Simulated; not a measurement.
NaHF2, one cell by several methods

```yaml
crystal:
  lattice:
    - [1.72845, 0.99792, 4.63887]
    - [-1.72845, 0.99792, 4.63887]
    - [0.00000, -1.99584, 4.63887]
  atoms:
    - { symbol: Na, position: [0.00000, 0.00000, 0.00000] }
    - { symbol: H, position: [0.50000, 0.50000, 0.50000] }
    - { symbol: F, position: [0.41000, 0.41000, 0.41000] }
    - { symbol: F, position: [0.59000, 0.59000, 0.59000] }
```

Atom numbers follow the list: Na1, H2, F3, F4.

The conventional cell has a = 3.457 Å, b = 3.457 Å, c = 13.917 Å, α = 90.00°, β = 90.00°, γ = 120.00°. Na (atom 1) is surrounded by 6 F at 2.26 Å. H (atom 2) is surrounded by 2 F at 1.25 Å. Around F (atom 3) lie 1 H at 1.25 Å.

The geometry is COD entry 1010284, unchecked; take it as a test cell. It is an old determination, and later ones may differ.

Methods: DFT, PBE, PAW with the program's default frozen-core files, scalar-relativistic; DFT, PBE, all-electron PAW with datasets made for the crystal, scalar-relativistic; DFT, PBE, all-electron LAPW, scalar-relativistic.

For PAW: a Γ-centred 8×8×8 k mesh, Fermi–Dirac smearing of 0.03 eV, cutoff 420 eV, no spin polarisation. The crystal-made all-electron datasets (AE datasets) take a cutoff of 640 eV at this cell. LAPW targets a basis error of 0.5 meV/atom. The runs share mesh, smearing and spin set-up. Plane-wave (PAW) pressures include the program's estimate of the Pulay term.

Stress and pressure are positive in compression.

Levels count from the top of the valence band.

```csv
quantity,PAW,AE datasets,LAPW
pressure (GPa),-2.38,-2.38,-2.38
stress xx (GPa),3.19,3.20,3.21
stress zz (GPa),-13.51,-13.55,-13.55
"force on F3, z (eV/Å)",2.340,2.345,2.345
band gap (eV),6.680,6.677,6.677
highest filled level at F (eV),-0.119,-0.119,-0.119
lowest empty level at F (eV),11.183,11.185,11.185
highest filled level at S0 (eV),-0.233,-0.233,-0.233
lowest empty level at S0 (eV),11.573,11.576,11.577
highest filled level at T (eV),0.000,0.000,0.000
lowest empty level at T (eV),8.434,8.436,8.436
```

Run times: 3 timed runs behind this (inputs of 4 atoms) needed 25 to 50 s of wall time each, on one thread (processor not recorded). The program was a development build.
